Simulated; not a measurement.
Ta2O5:

```
Ta O
1.0
     4.41862   -3.32676    0.00000
     4.41862    3.32676    0.00000
    -4.17589    0.00000    4.45973
Ta O
2 5
Cartesian
  3.2268 -0.0887 3.9286
  1.4345 -0.0887 0.5311
  2.1661 1.6166 0.1387
  -0.3065 -0.0836 1.2206
  4.9678 -0.0836 3.2392
  2.4953 1.6166 4.3210
  2.3307 -0.2870 2.2299
```

The cell comes from a database or a generator and needn't be the stable form of this composition.

| Quantity | Value |
| --- | --- |
| Program | unnamed code |
| Task | relaxation of cell and atoms |
| Functional | BLYP |
| Potentials or basis | built-in PAW |
| Cutoff | 420 eV (not typed: the program's choice for these potentials) |
| k mesh | 6 × 6 × 6 |
| Occupations | fermi-dirac, width 0.05 eV |
| Spin | no spin polarisation |

At the start: volume 18.73 Å³/atom.

Task: Where does the relaxation end?

Result: It ends after 9 steps and the volume is 19.12 Å³/atom (+2.1 %); space group C2/m (No. 12, to 0.05 Å).

Step by step:
| step | energy change (eV) | largest force (eV/Å) | volume (Å³) |
| --- | --- | --- | --- |
| 1 | 0.0000 | 0.1455 | 131.11 |
| 2 | -0.0038 | 0.2536 | 134.19 |
| 3 | -0.0119 | 0.1088 | 134.04 |
| 4 | -0.0306 | 0.0837 | 133.81 |
| 5 | -0.0315 | 0.0349 | 133.70 |
| 6 | -0.0317 | 0.0034 | 133.67 |
| 7 | -0.0419 | 0.0034 | 133.67 |
| 8 | -0.0415 | 0.0043 | 133.85 |
| 9 | -0.0421 | 0.0044 | 133.85 |

Final structure:
```
CELL_PARAMETERS angstrom
4.40420 -3.36472 0.02903
4.40420 3.36472 0.02903
-4.13296 0.00000 4.48890
ATOMIC_POSITIONS crystal
Ta 0.79498 0.76385 0.87867
Ta 0.23615 0.20502 0.12133
O 0.01557 0.48443 0.00000
O 0.10819 0.07703 0.27118
O 0.92297 0.89181 0.72882
O 0.51557 0.98443 0.00000
O 0.51557 0.48443 0.50000
```

Caveat: the plane-wave basis is chosen anew once the cell has moved, so the energies of steps on either side of that aren't comparable; the pressure holds a Pulay correction of +0.5 GPa for the finite cutoff; the PAW data sets come from PBE, with cores solved anew for the run's functional, which leaves a small shift of forces and pressure.

A run of the BLYP cell relaxation behind this (7 atoms in its input) took 69 s (wall time) on 4 threads of Arm Neoverse V1, with a peak memory of 0.6 GiB. Command: `dft run input.yaml --threads 4 --pin off --max-ram 11264MiB --backend cpu --events-out ev --progress --plain --runs-dir out`. The host was shared, so the time is rough. The program was a development build.
